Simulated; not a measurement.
**YRh: equation of state with PBE**

YRh:

```
Rh Y
1.0
     3.40700    0.00000    0.00000
     0.00000    3.40700    0.00000
     0.00000    0.00000    3.40700
Rh Y
1 1
Cartesian
  0.0000 0.0000 0.0000
  1.7035 1.7035 1.7035
```

- Program: an electronic-structure code
- Task: equation of state
- Functional: PBE
- Potentials or basis: built-in PAW
- Cutoff: 420 eV
- Density cutoff: 1680 eV
- k mesh: 8 × 8 × 8
- Occupations: fermi-dirac, width 0.05 eV
- Spin: no spin polarisation

```json
{
 "Equilibrium volume": "20.27 Å³/atom",
 "Bulk modulus": "109 GPa",
 "Pressure derivative of the bulk modulus": "4.3"
}
```

Energy against volume, from the lowest point:
```csv
volume (Å³/atom),energy (meV/atom)
18.587,55.09
18.983,30.99
19.378,14.24
19.774,4.14
20.169,0.00
20.565,1.24
20.960,7.31
```

All runs of the series together: 9.8 s on 2 threads of Intel(R) Xeon(R) Processor @ 2.70GHz (shared host).

PBE usually gives volumes a little too large and moduli too small. Zero-point motion and thermal expansion aren't in these numbers.
